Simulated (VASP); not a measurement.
# Settings for CsPbCl₃: relaxation of the atoms

CsPbCl₃, P1 (no. 1), 10 atoms in the cell. PBE, relaxation of the atoms; PAW potentials Pb_d, Cs_sv, Cl (PBE set). VASP 6.6.1.

Wanted: energy within 1 meV/atom; two shortest distances of each atom within 0.01 Å.

Energy: the end points lie up to 18 meV/atom apart, so some runs ended in another structure or stopped before they left it.

POSCAR:
```
CsPbCl3
1.0
    0.0000000000      5.6050000000      5.6050000000
    5.6050000000      0.0000000000      5.6050000000
    5.6050000000      5.6050000000      0.0000000000
Pb Cs Cl
2 2 6
Direct
    0.2493760000      0.2522720000      0.2588330000
    0.7608000000      0.7422820000      0.7484450000
    0.0035550000     -0.0014850000      0.0016820000
    0.4961280000      0.5081930000      0.5022760000
   -0.0050430000      0.4966480000      0.0010830000
    0.4891280000      0.0048200000      0.5094160000
    0.4976850000     -0.0000200000     -0.0028100000
    0.0103150000      0.4996930000      0.5037340000
   -0.0016070000     -0.0029890000      0.4763110000
    0.4996640000      0.5005860000      0.0010300000
```

The series start from Force threshold EDIFFG (eV/Å): -0.02; Electronic threshold EDIFF (eV): 1e-6; Relaxation method: conjugate gradient, POTIM 0.5; Mixing and least electronic steps: default. Each series keeps the choices made before it, and each single choice may use up half of a tolerance.

## Force threshold EDIFFG (eV/Å)

| Force threshold EDIFFG (eV/Å) | Energy less reference (meV/atom) | Two shortest distances of each atom, largest deviation (Å) |
|---|---|---|
| -0.1 | 18.0 | 0.436 |
| -0.05 | 16.9 | 0.433 |
| -0.03 | 0.3 | 0.029 |
| -0.02 | 0.1 | 0.035 |
| -0.01 | 0.1 | 0.023 |
| -0.005 | 0.0 | 0.001 |
| -0.002 (reference) | 0.0 | 0.000 |

Chosen: -0.005, the loosest value from which every tighter one stays within half of the tolerance.

## Electronic threshold EDIFF (eV)

| Electronic threshold EDIFF (eV) | Energy less reference (meV/atom) | Two shortest distances of each atom, largest deviation (Å) |
|---|---|---|
| 0.001 | 0.2 | 0.032 |
| 0.0001 | 0.1 | 0.022 |
| 1e-5 | 0.0 | 0.006 |
| 1e-6 | 0.0 | 0.002 |
| 1e-7 (reference) | 0.0 | 0.000 |

Chosen: 1e-6.

## Relaxation method

| Relaxation method | Energy less reference (meV/atom) | Two shortest distances of each atom, largest deviation (Å) | Time (s) |
|---|---|---|---|
| conjugate gradient, POTIM 0.5 | 0.0 | 0.000 | 830 |
| conjugate gradient, POTIM 0.2 | 0.0 | 0.001 | 700 |
| conjugate gradient, POTIM 1.0 | 0.0 | 0.004 | 594 |
| quasi-Newton, POTIM 0.5 | 17.1 | 0.451 | 1484 |
| quasi-Newton, POTIM 0.3, 10 steps kept | 17.1 | 0.438 | 478 |
| quasi-Newton, POTIM 0.5, at least 5 electronic steps | no result | no result | 1714 |

Chosen: conjugate gradient, POTIM 1.0; it saves 236.1 s of 830.

A joint check of all choices isn't shown.

## The input

INCAR:
```
PREC = Normal ; ENCUT = 300
EDIFF = 1E-6 ; ISMEAR = 0
SIGMA = 0.05 ; LREAL = F
LASPH = T ; NELM = 100
ALGO = Normal ; LWAVE = F
LCHARG = F ; IBRION = 2
NSW = 150 ; ISIF = 2
EDIFFG = -0.005 ; POTIM = 1.0
KPAR = 8
```

KPOINTS:
```
k-points
0
Gamma
  3 3 3
```

Commands:
```
cat potpaw_PBE.64/Pb_d/POTCAR potpaw_PBE.64/Cs_sv/POTCAR potpaw_PBE.64/Cl/POTCAR > POTCAR
mpirun -np 8 vasp_std > vasp.out
```

Limits: the start was distorted on purpose (atoms moved at random), so the space group given is the start's and not the crystal's.

The chosen input took VASP 6.6.1 594 s on 8 cores (Intel Xeon Platinum 8375C @ 2.90GHz (Ice Lake)), a shared host.

## An input that fails: ionic step far too long

VASP's message: internal error in: us.F  at line: 1398 internal ERROR SETYLM_AUG: 46 -48 38 38 45 1 -49 If you are not a developer, you should not encounter this problem. Please submit a bug report.

Changes against the starting input:
```
- NELM = 100
- IBRION = 2
- NSW = 150
- POTIM = 0.5
+ NELM = 60
+ IBRION = 3
+ NSW = 30
+ POTIM = 5.0
+ SMASS = 0.4
```
